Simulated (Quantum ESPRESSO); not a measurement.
## LaP under changes of volume

One of the cells (27.339 Å³/atom); the others are scaled copies at fixed shape and fractional positions:

```
CELL_PARAMETERS angstrom
0.00000 3.01250 3.01250
3.01250 0.00000 3.01250
3.01250 3.01250 0.00000
ATOMIC_POSITIONS crystal
La 0.00000 0.00000 0.00000
P 0.50000 0.50000 0.50000
```

* Program: Quantum ESPRESSO 7.5
* Functional: PBE
* Potentials or basis: SSSP 1.3 efficiency PBE
* Cutoff: 748 eV
* Density cutoff: 5987 eV
* k mesh: 8 × 8 × 8
* Occupations: fermi-dirac, width 0.05 eV
* Spin: no spin polarisation

```csv
volume (Å³/atom),energy over the lowest point (meV/atom),pressure (GPa)
25.699,39.29,6.4
26.245,20.59,4.5
26.792,8.14,2.7
27.339,1.44,1.1
27.886,0.00,-0.3
28.432,?,?
28.979,10.98,-2.8
```

Q: What does the run at 28.432 Å³/atom give?

A: Energy over the lowest point 3.33 meV/atom; pressure -1.6 GPa.

Worked out: A Birch-Murnaghan fit of order 3 (a polynomial in V^(-2/3)) to the other rows has its minimum at 27.77 Å³/atom with B0 = V·E''(V) = 72 GPa and B' = 3.7. It gives 3.31 meV/atom at 28.432 Å³/atom, against the run's 3.33, and -dE/dV = -1.6 GPa, against -1.6.

Energies are extrapolated to zero smearing.

Time and hardware: 7 timed runs behind this (PBE single point; inputs of 2 atoms) needed 65 to 79 s of wall time each (median 70 s), on one thread of Arm Neoverse V2. Launch command: `OMP_NUM_THREADS=1 pw.x -in pw.in > pw.out`. The hosts were shared, so the times are rough.
